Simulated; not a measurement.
CdS (started from an entry of an open crystallographic database), relaxed with r2SCAN: it is cubic, F-43m (No. 216); conventional cell a = 5.878 Å, 25.39 Å³ an atom. Cd is surrounded by 4 S at 2.55 Å; S is surrounded by 4 Cd at 2.55 Å. The primitive cell holds 2 atoms in 50.78 Å³. Calculated for a static, non-magnetic cell.

Computed values: PBE gives a gap of 1.10 eV and PBE0 (25 % exact exchange) 2.75 eV; one over PBE's mean ε∞ is 0.162. r2SCAN gives 1.54 eV and r2SCAN0 (25 %) 3.01 eV. Without spin-orbit coupling PBE's valence top is a threefold level at Γ and the gap is 1.095 eV; with it the level splits into four states above two, Δ₀ = 0.046 eV apart. HSE06+SOC (4×4×4) gives a least gap of 2.10 eV, direct. In PBE's bands the lowest conduction level rises by 0.287 eV from Γ to the point 0.1069 1/Å along Γ–X; the direct gap at Γ is 1.10 eV. r2SCAN's ε∞ is 5.49.

What is the density?
The cell holds 1 Cd, 1 S: M = 1×112.414 + 1×32.060 = 144.47 u in V = 50.78 Å³. ρ = 1.66054 × M/V = 1.66054 × 144.47/50.78 = 4.724 g/cm³, for the static r2SCAN lattice.

Taking the gap as linear in the share of unscreened exchange, estimate the gap of the hybrid whose share is 1/ε∞.
The slope is (2.75 − 1.10)/0.25 = 6.60 eV per unit share, so E_g ≈ 1.10 + 6.60 × 0.162 = 2.17 eV. The run with that share gives 2.14 eV (6×6×6 mesh), -0.03 eV from the straight line.

Interpolate to r2SCANh, with 10 % exact exchange.
1.54 + (3.01 − 1.54) × 0.10/0.25 = 2.13 eV; the run gives 2.12 eV (-0.01 eV against the interpolation).

If the centre of gravity stays and the conduction band doesn't move, what gap follows with spin-orbit coupling?
The fourfold level rises by Δ₀/3 = 0.015 eV and the twofold one falls by 2Δ₀/3, so E_g ≈ 1.095 − 0.015 = 1.080 eV. The PBE+SOC run gives 1.080 eV, 0.000 eV from the estimate.

At what wavelength does absorption set in by HSE06+SOC, excitons left aside?
λ = 1239.84 eV nm/E: 590 nm for the least gap. The direct edge lies in the visible range.

Estimate the electron mass at Γ from the rise of PBE's conduction level.
A parabola gives m*/mₑ = (ħ²/2mₑ) k²/ΔE = 3.810 × 0.1069²/0.287 = 0.152. The band flattens away from Γ; with E(1 + E/E_g) = ħ²k²/2m* the mass at the edge is 0.152/(1 + 0.287/1.10) = 0.120 (1/E_g is only a rough value for the bending). It is PBE's mass, and a gap that is too small makes it too light.

What refractive index and reflectivity at normal incidence follow, below the gap and above the phonons?
n = √5.49 = 2.343; R = ((n − 1)/(n + 1))² = (1.343/3.343)² = 16.1 % a face.

Only the levels marked +SOC include spin-orbit coupling.

The meshes of the hybrids are coarse, so their gaps aren't converged to the digits shown.

Run times: 13 timed runs behind this (inputs of 2 atoms) took 3 s to 2.1 min of wall time each (median 29 s), on 2 threads (processor not recorded). Of these: PBE band structure, 4 s; PBE relaxation, 6.7 s; r2SCAN single point, 7.1 s; PBE0 single point, 1.7 min; r2SCANh single point, 1.9 min; r2SCAN0 single point, 2 min. Launch command: `dft run input.yaml --threads 2 --pin off --max-ram 2211MiB --backend cpu --events-out ev --progress --plain --runs-dir out`. This isn't a like-for-like benchmark. The program was a development build.
